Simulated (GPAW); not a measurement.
# BaO in GPAW: convergence with convergence criteria

Input of the first run (convergence criteria density=0.001 energy=0.01 eigenstates=0.0001); the others differ in this setting and in those tied to it:

The input run.py:

```python
from ase import Atoms
from ase.dft.bandgap import bandgap
from ase.io import write
from ase.units import GPa
from gpaw import GPAW, PW, setup_paths

setup_paths.insert(0, '.')

atoms = Atoms(['Ba', 'Ba', 'O', 'O'],
              cell=[[3.8186334614, 0.0, 0.0],
                    [-1.9093167307, 3.3070335853, 0.0],
                    [0.0, 0.0, 6.65419919]],
              scaled_positions=[[0.6666666667, 0.3333333333, 0.75],
                                [0.3333333333, 0.6666666667, 0.25],
                                [0.0, 0.0, 0.0],
                                [0.0, 0.0, 0.5]],
              pbc=True)

calc = GPAW(mode=PW(800),
            xc='PBEsol',
            kpts={'size': (5, 5, 3), 'gamma': True},
            occupations={'name': 'fermi-dirac', 'width': 0.05},
            nbands=28,
            convergence={'density': 0.001, 'energy': 0.01, 'eigenstates': 0.0001},
            maxiter=100,
            txt='gpaw.txt')
atoms.calc = calc
energy = atoms.get_potential_energy()
forces = atoms.get_forces()
stress = atoms.get_stress()
calc.write('gs.gpw')
write('result.traj', atoms)
print(f'Energy: {energy:.6f} eV')
print('Forces (eV/A):')
print(forces.round(4))
print('Stress (GPa):', (stress / GPa).round(3))
print('Fermi level:', round(calc.get_fermi_level(), 4), 'eV')
print(f'Gap: {bandgap(calc)[0]:.4f} eV, direct: {bandgap(calc, direct=True)[0]:.4f} eV')
```

Potentials or basis: PAW data sets generated in the run's folder for this functional, pw.

Command:

```sh
$ gpaw-setup -f PBEsol Ba O
$ OMP_NUM_THREADS=1 python run.py
```

The cell comes from a database or a generator and needn't be the stable form of this composition.

Hardware: 1 thread of Arm Neoverse V1, with other jobs on the host.

| convergence criteria | energy less the tightest run, at zero smearing (meV/atom) | largest force (eV/Å) | gap on the mesh (eV) | SCF cycles | CPU time (s) | peak memory (GiB) |
| --- | --- | --- | --- | --- | --- | --- |
| density=0.001 energy=0.01 eigenstates=0.0001 | 0.00 | 0.002 | 2.452 | 8 | 26 | 0.2 |
| default | 0.00 | 0.000 | 2.456 | 11 | 33 | 0.2 |
| density=1e-05 energy=1e-05 | 0.00 | 0.000 | 2.456 | 12 | 34 | 0.2 |
| density=1e-05 forces=0.0001 | 0.00 | 0.000 | 2.456 | 13 | 37 | 0.2 |
| density=1e-06 energy=1e-06 eigenstates=1e-10 | 0.00 | 0.000 | 2.456 | 13 | 38 | 0.2 |

Against the tightest run, the energy stays within 1 meV/atom from density=0.001 energy=0.01 eigenstates=0.0001 on; the largest force stays within 0.005 eV/Å from density=0.001 energy=0.01 eigenstates=0.0001 on; the gap on the mesh stays within 0.01 eV from density=0.001 energy=0.01 eigenstates=0.0001 on. The tightest run that finished is the yardstick and may itself not be fully converged.

Caveat, for the tightest run too: the k mesh is coarse; spin-orbit coupling is left out, which moves the levels of the heavy elements; an odd mesh through Γ misses points on the zone boundary, where band edges often lie.
